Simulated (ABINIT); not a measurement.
HfS2:

```
CELL_PARAMETERS angstrom
3.63966 0.00000 0.00000
-1.81983 3.15204 0.00000
0.00000 0.00000 6.05556
ATOMIC_POSITIONS crystal
Hf 0.00000 0.00000 0.00000
S 0.33333 0.66667 0.23605
S 0.66667 0.33333 0.76395
```

The cell is a database's computed one.

Base run:

* Program: ABINIT 10.8.3 (patched build)
* Functional: revPBE
* Potentials or basis: JTH PAW PBE v2.0
* Cutoff: 544 eV
* k mesh: 8 × 8 × 5
* Occupations: fermi-dirac, width 0.05 eV
* Spin: no spin polarisation

Its results: band gap on the k mesh 1.27 eV, indirect (least direct gap 1.99 eV); pressure 3.2 GPa; largest force 0.233 eV/Å.

After a change of settings the same cell gave: band gap on the k mesh 1.26 eV, indirect (least direct gap 1.96 eV); pressure 4.5 GPa; largest force 0.430 eV/Å. Which change was it?
A. functional from revPBE to HCTH407
B. functional from revPBE to rPW86PBE
C. functional from revPBE to LDA-PZ; potentials or basis from JTH PAW PBE v2.0 to JTH PAW LDA v2.0
D. functional from revPBE to PBE; k mesh from 8 × 8 × 5 to 10 × 10 × 6

B.

Caveats: the PAW data sets were made with another functional, which shifts forces and pressure a little; spin-orbit coupling is left out, which moves the levels of the heavy elements; this functional lacks dispersion, which binds the layers, so the pressure and a relaxed spacing across them are unreliable (some runs).

Timing: 13 timed runs behind this (inputs of 3 atoms) took 9.5 s to 2.2 min of wall time each (median 92 s), on one thread of Arm Neoverse V1 or Arm Neoverse V2. For example: PBE single point (2 runs), 9.5 to 84 s each; HCTH407 band structure, 1.7 min; LDA-PZ band structure, 1.8 min; LDA band structure, 2.2 min. The times give a sense of scale, and aren't a controlled comparison. The hosts were shared with other jobs.
